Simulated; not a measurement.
## MoSe₂ (P6_3/mmc), random displacements

Method: DFT PBE+D3(BJ), scalar-relativistic, plane waves, PAW. Cutoff 420 eV, Γ-centred 12×12×2 k-points, Gaussian smearing of 0.05 eV. No spin polarisation. Energies are free energies at this smearing, counted from the undisturbed cell; pressure is positive in compression.

Reference structure (relaxed at this level):

```yaml
crystal:
  lattice:
    - [3.27620, 0.00000, 0.00000]
    - [-1.63810, 2.83727, 0.00000]
    - [0.00000, 0.00000, 12.73177]
  atoms:
    - { symbol: Mo, position: [0.33333, 0.66667, 0.25000] }
    - { symbol: Mo, position: [0.66667, 0.33333, 0.75000] }
    - { symbol: Se, position: [0.33333, 0.66667, 0.61848] }
    - { symbol: Se, position: [0.66667, 0.33333, 0.11848] }
    - { symbol: Se, position: [0.33333, 0.66667, 0.88152] }
    - { symbol: Se, position: [0.66667, 0.33333, 0.38152] }
```

The atoms are displaced (Å, in the unstrained cell):

| atom | ux | uy | uz |
| --- | --- | --- | --- |
| Mo1 | 0.005 | 0.013 | 0.017 |
| Mo2 | 0.010 | 0.016 | -0.021 |
| Se3 | 0.039 | 0.001 | 0.005 |
| Se4 | 0.002 | -0.009 | 0.001 |
| Se5 | -0.025 | -0.017 | 0.010 |
| Se6 | -0.031 | -0.005 | -0.012 |

Strain (Voigt, engineering shear): (-0.0465, -0.0173, -0.0280, 0.0026, -0.0467, 0.0117).

Q: What are the energy change, the stress and the forces?

A: ΔE = 131.5 meV/atom; stress (xx, yy, zz, yz, xz, xy; compression positive) (19.01, 12.14, 18.22, -0.63, 11.06, -1.94) GPa; gap on the mesh 0.65 eV.
| atom | Fx (eV/Å) | Fy | Fz |
| --- | --- | --- | --- |
| Mo1 | -0.69 | 0.06 | -0.92 |
| Mo2 | 0.22 | -1.04 | 1.00 |
| Se3 | -1.32 | 0.54 | -2.19 |
| Se4 | -0.65 | 0.08 | -1.33 |
| Se5 | 1.09 | 0.52 | 1.17 |
| Se6 | 1.36 | -0.16 | 2.26 |

Cost: 1 run of about 0.46 core-minutes, on AMD EPYC 9R45 (Zen 5) (shared hosts).